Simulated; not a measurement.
NbB₂: all-electron results

```
CELL_PARAMETERS angstrom
3.11109 0.00000 0.00000
-1.55555 2.69429 0.00000
0.00000 0.00000 3.34521
ATOMIC_POSITIONS crystal
Nb 0.00000 0.00000 0.00000
B 0.33333 0.66667 0.50000
B 0.66667 0.33333 0.50000
```

Atom numbers follow the list: Nb1, B2, B3.

Conventional cell: a = 3.111 Å, b = 3.111 Å, c = 3.345 Å, α = 90.00°, β = 90.00°, γ = 120.00°. Nb (atom 1) is surrounded by 12 B at 2.45 Å. B (atom 2) has 3 B at 1.80 Å as nearest neighbours.

The cell is the one relaxed in the Materials Project (mp-450), not relaxed further here; entries there can be hypothetical.

Spin polarisation is left out, and whether a magnetic state lies lower isn't shown here.

Levels of theory: DFT, PBE, all-electron LAPW, scalar-relativistic; DFT, PBE, PAW with the program's default frozen-core files, scalar-relativistic.

For LAPW: a Γ-centred 12×12×10 k mesh, Fermi–Dirac smearing of 0.05 eV, basis error target 1 meV/atom, no spin polarisation. PAW takes a cutoff of 420 eV at this cell. The runs share mesh, smearing and spin set-up. Values come from LAPW unless marked.

| Property | Result |
| --- | --- |
| Band gap | none: with an odd electron count and no spin polarisation the bands can't all be full, a metal in this set-up (spin order or a larger cell could open a gap) |
| Density of states at the Fermi level (0.2 eV bin) | 1.04 states/eV per cell |
| Bader charges (from the PAW run) | Nb1 +1.34, B2 -0.67 e |
| Löwdin charges (with 0.03 e of the cell spilling out of the atomic basis, so their sizes and signs hang on that basis) | Nb1 0.64, B2 -0.30 e |
| Volume per atom | 9.35 Å³ |

Task: Give the computed value. Pressure at this cell.

Result: -1.88 GPa.

Task: Predict this quantity. Stress xx, yy, zz (compression positive).

Result: -1.64, -1.64, -2.35 GPa.

Of two timed runs behind this (inputs of 3 atoms), the shorter needed 26 s of wall time and the longer 32 s, on one thread (processor not recorded). Launch command: `dft run input.yaml --threads 1 --pin off --max-ram 4096MiB --backend cpu --events-out ev --progress --plain --runs-dir out`. The program was a development build.
